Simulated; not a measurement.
LiZn: single point with PBE

The system is LiZn.

```
CELL_PARAMETERS angstrom
0.00000 3.11700 3.11700
3.11700 0.00000 3.11700
3.11700 3.11700 0.00000
ATOMIC_POSITIONS crystal
Zn 0.23864 0.24160 0.25851
Zn 0.01627 0.00079 0.99108
Li 0.74573 0.74012 0.76406
Li 0.50827 0.49072 0.50477
```

The cell isn't the ideal one: atoms moved at random, drawn with an rms of 0.05 Å.

* Program: an electronic-structure code
* Task: single point
* Functional: PBE
* Potentials or basis: built-in PAW
* Cutoff: 420 eV (not typed: the program's choice for these potentials)
* k mesh: 7 × 7 × 7
* Occupations: fermi-dirac, width 0.05 eV
* Spin: no spin polarisation

* Pressure: -1.2 GPa
* Largest force: 0.285 eV/Å
* Band gap on the k mesh: none (metal or under the smearing width)

Forces on the atoms (eV/Å):
```
Zn  -0.040  0.102  0.221
Zn   0.066 -0.025 -0.276
Li  -0.081  0.004  0.171
Li   0.055 -0.082 -0.117
```

Stress tensor (GPa, compression positive):
```
-1.10  0.11 -0.04
 0.11 -1.10  0.06
-0.04  0.06 -1.31
```

Levels at points of the mesh, in eV from the Fermi level:
```tsv
k point	band 13	band 14	band 15	band 16	band 17	band 18
(0.00, 0.00, 0.00)	-6.61	3.16	3.26	3.39	3.59	3.73
```

Run time: 8.5 s on 2 threads of Arm Neoverse V2, on a shared host, peak memory 0.48 GiB.
